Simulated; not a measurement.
TiGeSb: computed properties

Method: DFT PBEsol, scalar-relativistic, plane waves, PAW.

Cutoff 420 eV; k points 10×10×6 on the computed 6-atom cell (Γ-centred); Gaussian smearing, width 0.10 eV; no spin polarisation.

The structure is relaxed at this level of theory with its symmetry kept.

Symmetry: P4/nmm, No. 129, tetragonal system. The conventional cell has a = 3.674 Å, b = 3.674 Å, c = 8.146 Å, α = 90.00°, β = 90.00°, γ = 90.00°. Ti (site symmetry 4mm) is surrounded by 4 Ge at 2.73 Å and 5 Sb at 2.83 to 3.00 Å. Ge (site symmetry -4m2) is surrounded by 4 Ge at 2.60 Å and 4 Ti at 2.73 Å. Around Sb (site symmetry 4mm) lie 5 Ti at 2.83 to 3.00 Å and 4 Sb at 3.21 Å.

| Quantity | Value |
| --- | --- |
| Volume per atom | 18.33 Å³ |
| Formation energy from the elements' standard states (uncorrected) | -0.519 eV/atom |
| Kohn–Sham band gap | none (metal) |
| Density of states at the Fermi level | 2.52 states/eV per cell |
| Löwdin character within 0.5 eV of the Fermi level | Ti 3d 68 %, Sb 5p 16 %, Ge 4p 10 % |
| Bulk modulus | 111 GPa |
| Its pressure derivative | 4.5 |
| Bader charges (e) | Ti (2 in the cell) 1.13, Ge (2 in the cell) -0.51, Sb (2 in the cell) -0.63 |

Spin-orbit coupling is left out, which matters for the bands of heavy elements.

Run times: 9 of the runs behind this (inputs of 2 to 6 atoms) took 0.92 s to 3.3 min of wall time each (median 1.9 min), on 1 to 4 threads of Arm Neoverse V2 (where recorded). Some hosts were shared, so the times are rough. The program was a development build.
